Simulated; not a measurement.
# Sr2CoWO6, settings compared

The command:

```bash
dft run input.yaml --threads 1 --pin off --max-ram 2560MiB --backend cpu --events-out ev --progress --plain --runs-dir out
```

The input file (plane waves):

```yaml
crystal:
  lattice:
    - [0.0, 3.947612, 3.947612]
    - [3.947612, 0.0, 3.947612]
    - [3.947612, 3.947612, 0.0]
  atoms:
    - { symbol: W, position: [0.0, 0.0, 0.0] }
    - { symbol: Sr, position: [0.25, 0.25, 0.25] }
    - { symbol: Sr, position: [0.75, 0.75, 0.75] }
    - { symbol: O, position: [0.75, 0.25, 0.25] }
    - { symbol: O, position: [0.25, 0.75, 0.25] }
    - { symbol: O, position: [0.25, 0.75, 0.75] }
    - { symbol: O, position: [0.75, 0.25, 0.75] }
    - { symbol: O, position: [0.25, 0.25, 0.75] }
    - { symbol: O, position: [0.75, 0.75, 0.25] }
    - { symbol: Co, position: [0.5, 0.5, 0.5] }
  symmetry: { tolerance: 0.0003 }
kpoints:
  mp_grid: { grid: [4, 4, 4], shift: [0, 0, 0] }
magnetization:
  spin_polarized: false
scf:
  occupations: { method: fermi_dirac }
hamiltonian:
  pseudopotentials: { kind: paw }
  xc: pbe
basis:
  ecutwfc: 420
output:
  forces: true
  stress: true
  eigenvalues: true
```

Origin of the cell: a database entry, scaled a little.

The smearing width isn't typed, so it takes its default of 0.1 eV.

Output of this run (shortened):

```
Pseudopotentials: kind: paw
Pseudopotential: W, paw, valence charge 14, recommended cutoff 420 eV (normal), W.paw
Pseudopotential: Sr, paw, valence charge 10, recommended cutoff 420 eV (normal), Sr.paw
Pseudopotential: O, paw, valence charge 6, recommended cutoff 420 eV (normal), O.paw
Pseudopotential: Co, paw, valence charge 17, recommended cutoff 420 eV (normal), Co.paw
Functional definition: PBE
  exchange = pbe_x(kappa = kappa, mu = beta*pi^2/3)
  correlation = pbe_c(beta = beta)
Crystal: 10 atoms, lattice volume = 123.036 Å³
Basis set: ecut = 420 eV, 2421 PW (Γ), exchange–correlation on 80×80×80 points (8 copies of the dense FFT grid, shifted against one another)
Bands: 54, of which v1, the nominal top of the filled ones, is band 44 counted from 1 (43 counted from 0)
Symmetry: 48 space group operations
[… 10 lines left out …]
Initial density: superposition of atomic densities (neutral atoms: chi_scale 0, normalization atom), corrected by the library's trained network
Functional: x = pbe(κ = 0.804, μ = 0.219515), c = pbe(β = 0.066725)
SCF iter   1: F=—  HF=-26011.695954 eV  Δρ=2.40e-3  dr2=6.76e-3  defer=8
SCF iter   2: F=—  HF=-26011.700556 eV  Δρ=9.76e-4  dr2=1.43e-3  defer=9
SCF iter   3: F=—  HF=-26011.700734 eV  Δρ=3.55e-4  dr2=2.23e-4  defer=9
SCF iter   4: F=—  HF=-26011.700756 eV  Δρ=1.08e-4  dr2=1.39e-5  defer=9
SCF iter   5: F=—  HF=-26011.700769 eV  Δρ=3.48e-5  dr2=2.76e-6  defer=9
SCF iter   6: F=—  HF=-26011.700769 eV  Δρ=1.69e-5  dr2=4.72e-7  defer=9
SCF iter   7: F=—  HF=-26011.700769 eV  Δρ=6.95e-6  dr2=1.06e-7
SCF iter   8: F=-26011.700769 eV  HF=-26011.700769 eV  Δρ=2.17e-6  dr2=9.07e-9
SCF 1 converged in 8 iterations: F = -26011.700769 eV  dr2 = 9.07e-9
SCF converged after 8 iterations
Free energy (F): -26011.700769 eV
Harris-Foulkes:  -26011.700769 eV  (|F-HF|=6.28e-9)
Internal energy: -26011.574056 eV  (E = F + TS)
E sigma→0 (E₀):  -26011.637412 eV
Entropy (-TS):   -0.126713 eV (-12.671 meV/atom)
Fermi energy:    12.818613 eV
--- Per-component energies (eV) ---
  E_band       = -613.739019
  E_kinetic    = 2435.056762
  E_local      = -8015.919572  (includes V_loc(G=0)·N_el)
  E_nonlocal   = 1148.572161
  E_hartree    = 3027.315483
  E_xc         = -1214.581389
  E_vxc        = -1332.055788  (∫ρ·V_xc dr)
  E_paw        = -16412.502330  (= ΣΔE_a)
  E_vpaw       = -904.044623  (= ΣTr[D̂ρ^β])
  E_aug_tail   = 0.014361  (compensation charges beyond the density's cutoff)
  E_ewald      = -6979.529532
  E_smearing   = -0.126713  (= −TS)
  Σ components = -26011.700769   (vs F -26011.700769, Δ=0.00e0)
--- Forces (eV/Å), atoms counted from 1 ---
  atom   1  W     -0.000000     0.000000    -0.000000
  atom   2  Sr     0.000000     0.000000    -0.000000
  atom   3  Sr     0.000000    -0.000000     0.000000
[… 2 lines left out …]
  atom   6  O      1.121642     0.000000     0.000000
  atom   7  O      0.000000     1.121642     0.000000
  atom   8  O      0.000000     0.000000    -1.121642
  atom   9  O      0.000000     0.000000     1.121642
  atom  10  Co     0.000000    -0.000000    -0.000000
  max |Σ_I F_I| component: 8.88e-16 eV/Å
--- Stress (GPa, compression-positive) ---
       -4.278301      -0.000000       0.000000
        0.000000      -4.278301       0.000000
        0.000000      -0.000000      -4.278301
  P = ⅓ Tr σ = -4.2783 GPa (-42.783 kbar)
```

The same input was run again with these changes:

1. `basis.ecutwfc` 420 → "58.8 Ry"
2. `accuracy` default → low; `hamiltonian.hubbard` default → { sites: [{ species: Co, l: d, u_eff: 3.0 }], double_counting: fll }; `basis.ecutwfc` 420 → "300 eV"
3. `crystal.symmetry` { tolerance: 0.0003 } → { detect: false }
4. `basis.ecutwfc` 420 → "400 K"; `scf.max_iter` default → 75

```csv
run,end,SCF iterations,P (GPa),max force component (eV/Å),moment (μB),ΔE(σ→0) (meV/atom)
base,converged,8,-4.28,1.122,–,0
1,converged,8,-4.28,1.123,–,-4.32
2,converged,18,-4.78,1.308,–,–
3,converged,8,-4.28,1.122,–,0.00
4,input refused,0,–,–,–,–
```

Energies are compared only where functional, datasets, charge and starting cell are the same.

Not properties of the system: run 2 (too coarse or loose: `accuracy` = low, `basis.ecutwfc` = "300 eV").

Caveats of the base run: no spin polarisation, so a magnetic state may lie lower; no spin-orbit coupling, though heavy elements are present; the k mesh is coarse if the cell is a metal.

Run 2: the cutoff lies below the datasets' advice.

The base run ran for 4.6 s on 1 thread of Arm Neoverse V1, with other jobs on the host, peak memory 0.41 GiB, from the program's own first density.
